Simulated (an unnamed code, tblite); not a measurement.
## A script for Rb₃Sb (GFN2-xTB)

These are simulated results from tblite 0.8.0, not measurements. The cell began as a database structure and was relaxed with r2SCAN in plane waves (unnamed code). All runs are without spin polarisation.

It is cubic, Fm-3m (No. 225); a = 8.836 Å in the conventional setting, 43.11 Å³ an atom. Rb has 8 Rb at 3.83 Å and 6 Sb at 4.42 Å; Rb has 4 Rb at 3.83 Å and 4 Sb at 3.83 Å; Sb has 14 Rb at 3.83–4.42 Å.

tblite solves periodic systems at the zone centre alone, so the script builds a cluster of 1×1×1 conventional cells (16 atoms), which folds in a coarse mesh of k points.

run.py reads:

```python
import json
from ase import Atoms
from ase.build import make_supercell
from ase.units import Bohr, GPa, Hartree
from tblite.interface import Calculator

atoms = Atoms(['Rb', 'Rb', 'Rb', 'Sb'],
              cell=[[-0.0, 4.417927, 4.417927], [4.417927, 0.0, 4.417927], [4.417927, 4.417927, 0.0]],
              scaled_positions=[[-0.0, -0.0, -0.0], [0.75, 0.75, 0.75], [0.25, 0.25, 0.25], [0.5, 0.5, 0.5]],
              pbc=True)
cluster = make_supercell(atoms, [[-1, 1, 1], [1, -1, 1], [1, 1, -1]])
calc = Calculator('GFN2-xTB', cluster.numbers, cluster.positions / Bohr, lattice=cluster.cell[:] / Bohr, periodic=cluster.pbc)
calc.set('temperature', 0.02 / Hartree)
calc.set('max-iter', 150)
res = calc.singlepoint()
levels = res.get('orbital-energies') * Hartree
nv = round(res.get('orbital-occupations').sum() / 2)
cells = len(cluster) // len(atoms)
out = {'energy_per_cell': res.get('energy') * Hartree / cells, 'homo': levels[nv - 1], 'lumo': levels[nv],
       'stress': (-res.get('virial') * Hartree / cluster.get_volume() / GPa).tolist(), 'charges': res.get('charges')[:len(atoms)].tolist(), 'electrons': 2 * nv / cells}
json.dump(out, open('results.json', 'w'))
for key, value in out.items():
    print(key, value)
```

Command: `python run.py`.

The log:

```
------------------------------------------------------------
  cycle        total energy    energy error   density error
------------------------------------------------------------
      1     -9.106121512690  -9.2416672E+00   4.4274458E-01
      2     -9.755955831261  -6.4983432E-01   2.1835051E-01
      3     -10.23009197658  -4.7413615E-01   2.6365102E-01
      4     -11.79638549909  -1.5662935E+00   1.8379860E-01
      5     -10.84382896077   9.5255654E-01   2.5506228E-01
      6     -8.921372353126   1.9224566E+00   4.5829088E-01
      7     -11.81349926294  -2.8921269E+00   1.6395876E-01
      8     -11.63739598647   1.7610328E-01   1.4951727E-01
      9     -11.73585338495  -9.8457398E-02   1.4161874E-01
     10     -12.16801499019  -4.3216161E-01   8.4382235E-02
     11     -12.36277652724  -1.9476154E-01   4.3889030E-02
     12     -12.32418772622   3.8588801E-02   7.4218312E-02
     13     -12.35918729099  -3.4999565E-02   5.9512993E-02
     14     -12.38322540974  -2.4038119E-02   2.0499546E-02
     15     -12.39114664231  -7.9212326E-03   1.2915999E-02
     16     -12.39436779421  -3.2211519E-03   7.3624859E-03
     17     -12.39451247567  -1.4468146E-04   4.2698922E-03
     18     -12.39506007208  -5.4759641E-04   2.1072299E-03
     19     -12.39507745863  -1.7386551E-05   8.3959634E-04
     20     -12.39509508539  -1.7626760E-05   1.5295209E-04
     21     -12.39509568894  -6.0354627E-07   7.1457853E-05
     22     -12.39509587880  -1.8985451E-07   5.3666930E-05
     23     -12.39509587697   1.8303830E-09   4.2980922E-05
     24     -12.39509588448  -7.5154105E-09   3.8919444E-05
     25     -12.39509587835   6.1332575E-09   4.3934987E-05
     26     -12.39509589950  -2.1153369E-08   1.7695149E-05
------------------------------------------------------------

energy_per_cell -84.3219348325918
homo -11.932895315427345
lumo -8.264895772852606
stress [[4.9345707072267535, -6.51689664335394e-06, -6.516896669814802e-06], [-6.516896643460526e-06, 4.934570707226689, -6.516896668220061e-06], [-6.516896669796372e-06, -6.516896668048889e-06, 4.934570707226864]]
charges [0.7378970454535182, 0.6018350708875865, 0.6018440754298785, -1.9415512822591325]
electrons 8.0
```

The cycle table is in hartree for the whole cluster, and the lines after it are in eV (the energy for one cell). The printed stress is in GPa and positive in compression, and the pressure is its mean diagonal.

GFN2-xTB gives a gap of 3.67 eV. On the same cell, plane-wave PBE (unnamed code, 6×6×6 k points and the special points) gives a gap of 0.53 eV and r2SCAN a gap of 1.05 eV; on shared hosts these took about 1.7 and 4.1 core-seconds on the 4-atom cell. Spin-orbit coupling, left out in all these runs, can cut or reorder the gap by tenths of an eV, up to about 1 eV with Pb or Bi. xTB was fitted to molecules, so gaps, charges and pressures of solids can be far off, and the gap also depends on the size of the cluster.

The same script was run on cells scaled at fixed shape and fractional coordinates:

```json
{"volume (Å³/atom)": "37.94", "energy (meV/atom)": "254.1", "pressure (GPa, positive in compression)": "11.76", "gap (eV)": "4.67"}
{"volume (Å³/atom)": "40.53", "energy (meV/atom)": "100.2", "pressure (GPa, positive in compression)": "7.62", "gap (eV)": "4.13"}
{"volume (Å³/atom)": "43.11", "energy (meV/atom)": "0.0", "pressure (GPa, positive in compression)": "4.93", "gap (eV)": "3.67"}
{"volume (Å³/atom)": "45.70", "energy (meV/atom)": "-64.6", "pressure (GPa, positive in compression)": "3.16", "gap (eV)": "3.28"}
{"volume (Å³/atom)": "48.29", "energy (meV/atom)": "-105.3", "pressure (GPa, positive in compression)": "1.96", "gap (eV)": "2.94"}
```

The minimum lies beyond the largest of these volumes.

xTB was fitted mostly to molecules, and a small cluster samples few k points, so gaps, pressures and kinks along a curve can be far from a solid's.

No spin-orbit coupling is included; it can move band edges with weight on the heavy atoms by tenths of an eV.
